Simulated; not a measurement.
A plane-wave DFT run (scalar-relativistic PAW potentials unless the input names others): input and command.

```yaml
crystal:
  lattice:
    - [3.0807411115, 0.0, 0.0]
    - [0.0, 3.0807411115, 0.0]
    - [0.0, 0.0, 3.8051656649]
  atoms:
    - { symbol: Hg, position: [0.0, 0.0, 0.0] }
    - { symbol: Pd, position: [0.5, 0.5, 0.5] }
basis:
  ecutwfc: 420
kpoints:
  mp_grid: { grid: [18, 18, 14] }
hamiltonian:
  xc: pbe
scf:
  occupations: { method: gaussian, width: 0.1 }
  mixing: { preconditioner: kerker_dos }
output:
  forces: true
  eigenvalues: true
  stress: true
relax:
  adjacent_minimum: "off"
  f_tol: 0.01
  max_steps: 80
  cell: { stress_tol: 0.05 }
```

```bash
dft run input.yaml --threads 1 --pin off --max-ram 2560MiB --backend cpu --events-out ev --progress --plain --runs-dir out
```

Abridged log:
```
Pseudopotentials: kind: paw
Pseudopotential: Hg, paw, valence charge 20, recommended cutoff 420 eV (normal)
Pseudopotential: Pd, paw, valence charge 18, recommended cutoff 420 eV (normal)
Functional definition: PBE
Crystal: 2 atoms, lattice volume = 36.115 Å³
Basis set: ecut = 420 eV, 717 PW (Γ), exchange–correlation on 48×48×54 points (8 copies of the dense FFT grid, shifted against one another)
Bands: 23, of which v1, the nominal top of the filled ones, is band 19 counted from 1 (18 counted from 0)
Symmetry: 16 space group operations
Space group: P4/mmm (ITA 123), of the structure as read, at distance tolerance 3.3e-5 Å
k-points: 440 of 4536
Initial density: superposition of atomic densities (neutral atoms: chi_scale 0, normalization atom), corrected by the library's trained network
Initial wavefunctions: pseudopotential atomic-orbital guess
Functional: x = pbe(κ = 0.804, μ = 0.21951497), c = pbe(β = 0.06672455)
SCF iter   1: F=—  HF=-20786.656437 eV  |F-HF|=—  |Δ(HF+E_count)|=         —  Δρ=3.83e-3  dr2=3.58e-3  ethr=1.77e-3  ⟨swp⟩=5.0  Hψ=39734  notcnv=0
SCF iter   2: F=—  HF=-20786.657221 eV  |F-HF|=—  |Δ(HF+E_count)|=   7.84e-4  Δρ=1.86e-3  dr2=5.50e-4  ethr=9.42e-6  ⟨swp⟩=2.1  Hψ=18348  notcnv=0
SCF iter   3: F=—  HF=-20786.657167 eV  |F-HF|=—  |Δ(HF+E_count)|=   5.47e-5  Δρ=8.89e-4  dr2=1.31e-4  ethr=1.45e-6  ⟨swp⟩=2.0  Hψ=15155  notcnv=0
SCF iter   4: F=—  HF=-20786.657166 eV  |F-HF|=—  |Δ(HF+E_count)|=   1.21e-6  Δρ=2.58e-4  dr2=1.02e-5  ethr=3.45e-7  ⟨swp⟩=1.5  Hψ=10769  notcnv=0
SCF iter   5: F=—  HF=-20786.657159 eV  |F-HF|=—  |Δ(HF+E_count)|=   6.60e-6  Δρ=4.46e-5  dr2=4.60e-7  ethr=2.68e-8  ⟨swp⟩=2.5  Hψ=14880  notcnv=0
SCF iter   6: F=-20786.657159 eV  HF=-20786.657159 eV  |F-HF|=1.52e-8  |Δ(HF+E_count)|=   8.92e-8  Δρ=7.24e-6  dr2=2.57e-8  ethr=2.63e-10  ⟨swp⟩=5.2  Hψ=40365  notcnv=0
SCF 1 converged in 6 iterations: F = -20786.657159 eV  dr2 = 2.57e-8
relax step   1: F+E_penalty+E_count = -20786.65715899 eV  Δ(F+E_penalty+E_count) = +0.000e0 eV  max|allowed force component| = 2.840e-29 eV/Å  Δτ_max = 0.0000 Å  P = -0.353 GPa  Ω = 36.115 Å³  (6 SCF iters, dr2 threshold 1.00e-7 eV, accepted)
Crystal: 2 atoms, lattice volume = 35.847 Å³
Basis set: ecut = 420 eV, 693 PW (Γ), exchange–correlation on 48×48×54 points (8 copies of the dense FFT grid, shifted against one another)
Initial density: handed on by an earlier stage of this run
Initial wavefunctions: those handed on with the density
SCF iter   1: F=—  HF=-20786.657202 eV  |F-HF|=—  |Δ(HF+E_count)|=         —  Δρ=7.68e-4  dr2=3.13e-4  ethr=6.85e-7  ⟨swp⟩=2.4  Hψ=47243  notcnv=0
SCF iter   2: F=—  HF=-20786.657156 eV  |F-HF|=—  |Δ(HF+E_count)|=   4.61e-5  Δρ=4.60e-4  dr2=4.84e-5  ethr=6.85e-7  ⟨swp⟩=2.0  Hψ=12429  notcnv=0
   ...
SCF iter   4: F=—  HF=-20786.657323 eV  |F-HF|=—  |Δ(HF+E_count)|=   2.65e-6  Δρ=1.49e-5  dr2=4.61e-8  ethr=4.45e-9  ⟨swp⟩=2.0  Hψ=17714  notcnv=0
SCF iter   5: F=—  HF=-20786.657323 eV  |F-HF|=—  |Δ(HF+E_count)|=   8.66e-9  Δρ=2.86e-6  dr2=1.67e-9  ethr=1.21e-10  ⟨swp⟩=2.4  Hψ=15768  notcnv=0
SCF iter   6: F=—  HF=-20786.657323 eV  |F-HF|=—  |Δ(HF+E_count)|=  8.84e-10  Δρ=4.61e-7  dr2=6.81e-11  ethr=4.38e-12  ⟨swp⟩=2.4  Hψ=15616  notcnv=0
SCF iter   7: F=-20786.657323 eV  HF=-20786.657323 eV  |F-HF|=3.64e-12  |Δ(HF+E_count)|=  1.46e-11  Δρ=4.23e-8  dr2=4.87e-13  ethr=1.00e-12  ⟨swp⟩=5.0  Hψ=41484  notcnv=0
SCF 3 converged in 7 iterations: F = -20786.657323 eV  dr2 = 4.87e-13
relax step   3: F+E_penalty+E_count = -20786.65732285 eV  Δ(F+E_penalty+E_count) = -1.639e-4 eV  max|allowed force component| = 1.175e-28 eV/Å  Δτ_max = 0.0000 Å  P = -0.015 GPa  Ω = 36.008 Å³  energy of the carried Pulay correction = +3.884e-5 eV  (7 SCF iters, accepted)
Initial wavefunctions: pseudopotential atomic-orbital guess (no wavefunctions were taken with the density)
SCF iter   1: F=—  HF=-20786.657292 eV  |F-HF|=—  |Δ(HF+E_count)|=         —  Δρ=7.62e-6  dr2=3.99e-9  ethr=9.25e-9  ⟨swp⟩=3.3  Hψ=66263  notcnv=0
SCF iter   2: F=—  HF=-20786.657285 eV  |F-HF|=—  |Δ(HF+E_count)|=   7.25e-6  Δρ=3.98e-6  dr2=1.66e-9  ethr=1.05e-11  ⟨swp⟩=2.1  Hψ=18403  notcnv=0
SCF iter   3: F=—  HF=-20786.657285 eV  |F-HF|=—  |Δ(HF+E_count)|=  5.06e-10  Δρ=1.68e-6  dr2=4.43e-10  ethr=4.36e-12  ⟨swp⟩=2.0  Hψ=12365  notcnv=0
SCF iter   4: F=-20786.657285 eV  HF=-20786.657285 eV  |F-HF|=1.46e-11  |Δ(HF+E_count)|=  6.55e-11  Δρ=3.00e-7  dr2=6.55e-12  ethr=1.00e-12  ⟨swp⟩=3.9  Hψ=47164  notcnv=0
SCF 4 converged in 4 iterations: F = -20786.657285 eV  dr2 = 6.55e-12
SCF converged after 4 iterations
Free energy (F): -20786.657285 eV
Harris-Foulkes:  -20786.657285 eV  (|F-HF|=1.46e-11)
Internal energy: -20786.653955 eV  (E = F + TS)
E sigma→0 (E₀):  -20786.655620 eV
Entropy (-TS):   -0.003330 eV (-1.665 meV/atom)
Fermi energy:    18.268680 eV
--- Forces (eV/Å), atoms counted from 1 ---
  atom   1  Hg     0.00000000     0.00000000     0.00000000
  atom   2  Pd     0.00000000     0.00000000     0.00000000
--- Stress (GPa, compression-positive) ---
       -0.007473       0.000000       0.000000
        0.000000      -0.007473       0.000000
        0.000000       0.000000      -0.027783
  P = ⅓ Tr σ = -0.0142 GPa (-0.142 kbar)
--- Relaxed structure (3 steps of the walk, 2 accepted, 1 SCFs on fresh bases) ---
  F+E_penalty+E_count = -20786.65728475 eV   max|allowed force component| = 1.199e-28 eV/Å   (the final SCF, on the basis selected at the relaxed cell)
  cell:  # Å, volume = 36.0077 Å³
    - [3.07808877, 0.0, 0.0]
    - [0.0, 3.07808877, 0.0]
    - [0.0, 0.0, 3.80043696]
  atoms:
    - { symbol: Hg, position: [0.0, 0.0, 0.0] }
    - { symbol: Pd, position: [0.49999999, 0.49999999, 0.5] }
```

Apart from outputs and empty bands, the input differs from a reference run on usual settings in scf.mixing.preconditioner: not typed → "kerker_dos". The reference, at the same start, ended its own course with a relaxed volume of 18.00 Å³/atom, pressure -0.01 GPa, largest force 0.000 eV/Å, no gap on the mesh. This run converged in 21 SCF iterations over all its steps (reference: 22) with an energy at zero smearing within 0.01 meV/atom of the reference's, a relaxed volume of 18.00 Å³/atom, pressure -0.01 GPa, largest force 0.000 eV/Å, no gap on the mesh.

Time: 80 s on 1 thread of Arm Neoverse V1 (shared host), peak memory 0.56 GiB.